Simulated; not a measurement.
# YSb: relaxation of cell and atoms with RPBE

YSb:

```
Sb Y
1.0
     0.00000    3.09500    3.09500
     3.09500    0.00000    3.09500
     3.09500    3.09500    0.00000
Sb Y
1 1
Direct
  0.00000 0.00000 0.00000
  0.50000 0.50000 0.50000
```

```json
{
  "Program": "unnamed code",
  "Task": "relaxation of cell and atoms",
  "Functional": "RPBE",
  "Potentials or basis": "built-in PAW",
  "Cutoff": "420 eV (not typed: the program's choice for these potentials)",
  "k mesh": "8 × 8 × 8",
  "Occupations": "fermi-dirac, width 0.05 eV",
  "Spin": "no spin polarisation"
}
```

* Relaxed volume: 30.71 Å³/atom
* Relaxed cell: a = 4.429 Å, b = 4.429 Å, c = 4.429 Å, α = 60.00°, β = 60.00°, γ = 60.00°
* Space group after relaxing (to 0.05 Å): Fm-3m (No. 225)
* Energy gained by relaxing: 6.8 meV/atom
* Ionic steps: 5
* Pressure after relaxing: 0.0 GPa

Step by step:
| step | energy change (eV) | largest force (eV/Å) | volume (Å³) |
| --- | --- | --- | --- |
| 1 | 0.0000 | 0.0000 | 59.29 |
| 2 | -0.0066 | 0.0000 | 62.96 |
| 3 | -0.0133 | 0.0000 | 61.50 |
| 4 | -0.0134 | 0.0000 | 61.42 |
| 5 | -0.0136 | 0.0000 | 61.42 |

Final structure:
```xyz
2
Lattice="0.0000 3.1315 3.1315 3.1315 0.0000 3.1315 3.1315 3.1315 0.0000" Properties=species:S:1:pos:R:3 pbc="T T T"
Sb    0.0000    0.0000    0.0000
Y     3.1315    3.1315    3.1315
```

Run time: 3.8 s on 2 threads of Arm Neoverse V2, on a shared host, peak memory 0.34 GiB.

Caveat: the plane-wave basis is chosen anew once the cell has moved, so the energies of steps on either side of that aren't comparable; the PAW data sets come from PBE, with cores solved anew for the run's functional, which leaves a small shift of forces and pressure. The run has no spin-orbit coupling, so splittings on Sb are missing.
